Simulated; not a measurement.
## YB₂: vibrational free energy, entropy and heat capacity

Theory: DFT PBE, scalar-relativistic, plane waves, PAW. Plane waves to 420 eV; Γ-centred k mesh 12×12×12; Fermi-Dirac smearing of 0.15 eV. No spin polarisation. Phonons by linear response, acoustic sum rule imposed.

The cell, relaxed at this level:
```
CELL_PARAMETERS angstrom
3.29267 0.00000 0.00000
-1.64633 2.85154 0.00000
0.00000 0.00000 3.86526
ATOMIC_POSITIONS crystal
Y 0.00000 0.00000 0.00000
B 0.33333 0.66667 0.50000
B 0.66667 0.33333 0.50000
```

In a metal, frequencies and elastic constants depend on the k mesh and the smearing, soft modes and shear constants most. Some empty bands missed the eigensolver's threshold. The q mesh is coarse, so values between its points are rough.

Force constants from linear response on a 3×3×2 q mesh, interpolated to a fine mesh.

Phonon density of states, in bins of 10 cm⁻¹:
```
bin centre (cm⁻¹) share of modes (%)
                5                 0.0
               15                 0.0
               25                 0.0
               35                 0.0
               45                 0.0
               55                 0.1
               65                 0.1
               75                 0.1
               85                 0.2
               95                 0.2
              105                 0.3
              115                 0.4
              125                 0.6
              135                 0.9
              145                 1.3
              155                 3.5
              165                 7.2
              175                 5.1
              185                 2.8
              195                 2.6
              205                 2.6
              215                 4.0
              225                 1.1
              235                 0.0
              245                 0.0
              255                 0.0
              265                 0.0
              275                 0.0
              285                 0.0
              295                 0.0
              305                 0.0
              315                 0.1
              325                 0.2
              335                 0.3
              345                 0.5
              355                 0.6
              365                 0.8
              375                 1.0
              385                 1.1
              395                 1.2
              405                 1.4
              415                 1.8
              425                 2.3
              435                 2.6
              445                 3.2
              455                 2.8
              465                 2.5
              475                 1.9
              485                 1.6
              495                 2.1
              505                 4.7
              515                 3.7
              525                 4.0
              535                 3.8
              545                 3.2
              555                 2.8
              565                 1.7
              575                 1.2
              585                 0.9
              595                 0.7
              605                 0.7
              615                 1.2
              625                 2.4
              635                 3.3
              645                 2.5
              655                 1.5
              665                 0.4
```

Problem. How much zero-point energy does an atom carry?

Solution. 74.2 meV.

Problem. How large are the vibrational entropy and heat capacity at 300 K?

Solution. S = 1.90 k_B and C_V = 2.18 k_B per atom, 73 % of the Dulong–Petit value.

Problem. Tabulate them against temperature.

Solution.
```
T (K) F_vib (meV/atom) S (k_B/atom) C_V (k_B/atom)
  100              73.3          0.34            0.70
  200              67.1          1.12            1.62
  300              54.0          1.90            2.18
  400              34.7          2.57            2.48
  500              10.0          3.14            2.65
  600             -19.2          3.64            2.75
  700             -52.4          4.06            2.81
  800             -89.1          4.44            2.85
  900            -128.9          4.78            2.88
 1000            -171.4          5.09            2.91
```

Cost: 1 run of about 7.4 core-minutes, on Intel Xeon Platinum 8259CL (Skylake/Cascade Lake) (shared hosts).